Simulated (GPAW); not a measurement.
Runs of GPAW 26.7.0 on HfS2. Symmetry: P-3m1, No. 164, trigonal system. The conventional cell has a = 3.640 Å, b = 3.640 Å, c = 6.056 Å, α = 90.00°, β = 90.00°, γ = 120.00°. Hf (site symmetry -3m) is surrounded by 6 S at 2.54 Å. Around S (site symmetry 3m) lie 3 Hf at 2.54 Å. The cell is a database's computed one.

```csv
task,level,potentials or basis,spin,cell,k mesh,cutoff (eV),maxiter,optimizer,fmax,max steps,band path,mesh quality,gap on the mesh (eV),pressure (GPa),relaxed volume (Å³/atom),largest force (eV/Å)
relaxation of cell and atoms,MS2,"GPAW PAW data sets (gpaw-data 1.2.1), pw",off,relaxed,6 × 6 × 3,600,150,LBFGS,0.02 eV/Å,40,-,not flagged,1.50,0.1,23.81,0.01
single point,PBEsol0,"GPAW PAW data sets (gpaw-data 1.2.1), pw",off,as given,4 × 4 × 2,450,60,-,-,-,-,coarse,(c),-,-,0.13
band structure,vdW-DF-cx,"GPAW PAW data sets (gpaw-data 1.2.1), pw","SOC, no magnetisation",as given,6 × 6 × 3,600,150,-,-,-,"GMKGALHA,LM,KH",not flagged,1.14,-,-,(b)
relaxation of cell and atoms,PBEsol+D3,"PAW data sets generated in the run's folder for this functional, pw",off,relaxed,6 × 6 × 3,600,150,LBFGS,0.05 eV/Å,60,-,not flagged,0.70,0.0,(a),-
```

Alike in all rows: smearing fermi-dirac 0.05 eV.

**Question.** Estimate the missing entries.

**Answer.** (a) 20.92; (b) 0.27; (c) 2.64.

Caveats: some runs use coarse meshes; the PAW data sets were made with another functional, which shifts forces and pressure a little (some runs); spin-orbit coupling is left out, which moves the levels of the heavy elements (some runs); the real-space grid changes only in steps as the cell moves (some runs); an odd mesh through Γ misses points on the zone boundary, where band edges often lie (some runs); exact exchange converges slowly with the k mesh, and this mesh is small (some runs); spin-orbit coupling was added after a scalar SCF, so levels and gaps hold it while energy, forces, pressure and moments don't (some runs); this program's spin-orbit splittings come out too wide for heavy elements (some runs).

A k mesh can miss the band edges, and rows without SOC leave out spin-orbit coupling on Hf.

Runs at the PBE level aren't shown here.

Wall-clock times with 3 atoms in the input: vdW-DF-cx band structure, 44 s; PBEsol+D3 cell relaxation, 1.8 min; MS2 cell relaxation, 14 min; PBEsol0 single point, 22 min. They ran on one thread of AMD EPYC 9R14 (Zen 4) or Arm Neoverse V2. Each time covers all that its run computed. The hosts were shared, so the times are rough.
